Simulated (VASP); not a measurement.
Set up this calculation in VASP 6.6.1, as the native input.

| Quantity | Value |
| --- | --- |
| Task | single point |
| Functional | PBE |
| Potentials or basis | VASP PAW PBE potentials, release 64 (Hf_pv, Zr_sv) |
| Cutoff | 520 eV |
| k mesh | 12 × 12 × 1 |
| Occupations | gaussian, width 0.1 eV |
| Spin | no spin polarisation |
| Dipole correction | yes |
| Further INCAR settings | ALGO = Fast; EDIFF = 1e-06; NBANDS = 35 |

The structure of Hf3Zr2 lies in POSCAR:

```
Hf3Zr2
1.0
    3.2188898764      0.0000000000      0.0000000000
   -1.6094449382      2.7876404050      0.0000000000
    0.0000000000      0.0000000000     25.2360758236
Hf Zr
3 2
Direct
    0.3333333333      0.6666666667      0.2971935911
    0.3333333333      0.6666666667      0.5000000000
    0.3333333333      0.6666666667      0.7028064089
    0.0000000000      0.0000000000      0.3985967956
    0.0000000000      0.0000000000      0.6014032044
```

The cell isn't the ideal one: (0 0 1) slab cut from the bulk.

One way to write it, as run:

INCAR

```
SYSTEM = Hf3Zr2
ALGO     = Fast           ! electronic algorithm
DIPOL    = 0.5 0.5 0.500
EDIFF    = 1E-6           ! SCF threshold, eV
ENCUT    = 520            ! plane-wave cutoff, eV
GGA      = PE             ! functional
IDIPOL   = 3            
ISIF     = 2              ! what is computed and relaxed
ISMEAR   = 0              ! smearing method
LASPH    = .TRUE.         ! aspherical terms in the spheres
LCHARG   = .FALSE.        ! write CHGCAR
LDIPOL   = .TRUE.       
LREAL    = .FALSE.        ! projectors in reciprocal space
LWAVE    = .FALSE.        ! write WAVECAR
NBANDS   = 35             ! bands
NELM     = 100            ! most SCF steps
PREC     = Accurate       ! precision mode
SIGMA    = 0.1            ! smearing width, eV
```

KPOINTS

```
k-points
0
G
  12 12 1
  0 0 0
```

Potentials or basis: VASP PAW PBE potentials, release 64 (Hf_pv, Zr_sv).

Command:

```bash
$ cat potpaw_PBE.64/Hf_pv/POTCAR potpaw_PBE.64/Zr_sv/POTCAR > POTCAR
$ mpirun -np 1 vasp_std > vasp.out
```

Results of the run:

The largest force is 0.720 eV/Å. The band gap on the k mesh is none (metal or under the smearing width).

Wall time 4.8 min on 1 thread of Intel(R) Xeon(R) Platinum 8375C CPU @ 2.90GHz (Ice Lake), on a shared host, peak memory 0.4 GiB.
